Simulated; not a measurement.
# KTiS2 (R-3m): majority and minority states

```
CELL_PARAMETERS angstrom
1.83128 1.05729 7.29687
-1.83128 1.05729 7.29687
0.00000 -2.11458 7.29687
ATOMIC_POSITIONS crystal
K 0.50000 0.50000 0.50000
Ti 0.00000 0.00000 0.00000
S 0.72947 0.72947 0.72947
S 0.27053 0.27053 0.27053
```

The source of the geometry is a structure from the Materials Project; atoms and cell stay fixed.

Settings: PBE, 9×9×9 k mesh, Fermi–Dirac smearing of 0.05 eV. LAPW is all-electron LAPW. Site moments are integrated in spheres about the atoms. Start moments (μB): Ti2 0.7.

Density of states, smoothed by a Gaussian of 0.15 eV:

| E − E_F (eV) | majority (states/eV/cell) | minority (states/eV/cell) |
| --- | --- | --- |
| -7.00 | 0.00 | 0.00 |
| -6.60 | 0.00 | 0.00 |
| -6.20 | 0.00 | 0.00 |
| -5.80 | 0.13 | 0.02 |
| -5.40 | 0.89 | 0.58 |
| -5.00 | 1.90 | 1.59 |
| -4.60 | 1.64 | 2.32 |
| -4.20 | 0.80 | 0.66 |
| -3.80 | 2.25 | 1.83 |
| -3.40 | 2.68 | 3.23 |
| -3.00 | 1.89 | 2.01 |
| -2.60 | 1.45 | 1.58 |
| -2.20 | 0.93 | 1.08 |
| -1.80 | 0.25 | 0.30 |
| -1.40 | 0.02 | 0.03 |
| -1.00 | 0.01 | 0.00 |
| -0.60 | 0.63 | 0.00 |
| -0.20 | 1.84 | 0.04 |
| 0.20 | 1.50 | 0.78 |
| 0.60 | 3.39 | 1.74 |
| 1.00 | 0.18 | 1.74 |
| 1.40 | 0.15 | 3.06 |
| 1.80 | 1.96 | 0.49 |
| 2.20 | 2.60 | 2.22 |
| 2.60 | 0.45 | 2.36 |

Task: What spin moment does the cell carry?

Result: 0.94 μB. Site moments (μB): K1 0.00, Ti2 0.81, S3 -0.01, S4 -0.01.

Löwdin populations of d and f shells (filled inner shells left out):

```json
{"shell": "Ti2 3d", "up": "1.82", "down": "0.88"}
```

The runs typed with the search for lower states off end where their start leads. The magnetic state is the one that this cell and start allow. It needn't be the compound's measured order, which may need a larger cell or be absent.

Run time: the run behind this (4 atoms in its input) took 69 s (wall time) on 2 threads of Arm Neoverse V2, with a peak memory of 0.93 GiB. Command: `dft run input.yaml --threads 2 --pin off --max-ram 6144MiB --backend cpu --events-out ev --progress --plain --runs-dir out`. The host was shared, and the program was a development build.
